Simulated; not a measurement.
# MgO: checking an input

The cell (2 atoms) is MgO as a measured crystal structure (space group Fm-3m). Source: COD entry 9006467, which need not be the ambient phase.

Computed with a development build ahead of 0.2.0, DFT, PBE, PAW, plane waves, scalar-relativistic.

```yaml
crystal:
  lattice:
    - [0.0, 2.15445, 2.15445]
    - [2.15445, 0.0, 2.15445]
    - [2.15445, 2.15445, 0.0]
  atoms:
    - { symbol: Mg, position: [0.0, 0.0, 0.0] }
    - { symbol: O, position: [0.5, 0.5, 0.5] }
hamiltonian:
  xc: pbe
  pseudopotentials: { kind: paw }
basis:
  ecutwfc: 420
kpoints:
  mp_grid: { grid: [9, 9, 9] }
scf:
  occupations: { method: fermi_dirac, width: 0.05 }
  lower_state_search: "off"
  algorithm: density_mixing
  max_iter: 50
  mixing: { algorithm: broyden, ndim: 8, beta: 1.2 }
output:
  forces: true
  stress: true
```

Gaps of semilocal functionals run low against measured ones.

Launched as:
```sh
dft run input.yaml --threads 2 --pin off --max-ram 5120MiB --backend cpu --events-out ev --progress --plain --runs-dir out
```

Machine: 2 threads of Arm Neoverse V2, with other jobs on the host.

**Question.** Does the program run this input?

**Answer.** No, it refuses it: invalid value for `scf.mixing.beta`: must be finite and in (0, 1]; got 1.2

**Question.** What has to change?

**Answer.** The setting at fault is “Broyden, β 1.2, history 8”: with the default settings (MSR1 mixing, preconditioner none) the same cell converges in 6 iterations, with a gap of 4.11 eV on the k-mesh. Changes that cure it: β lowered to 0.3 (5 iterations).
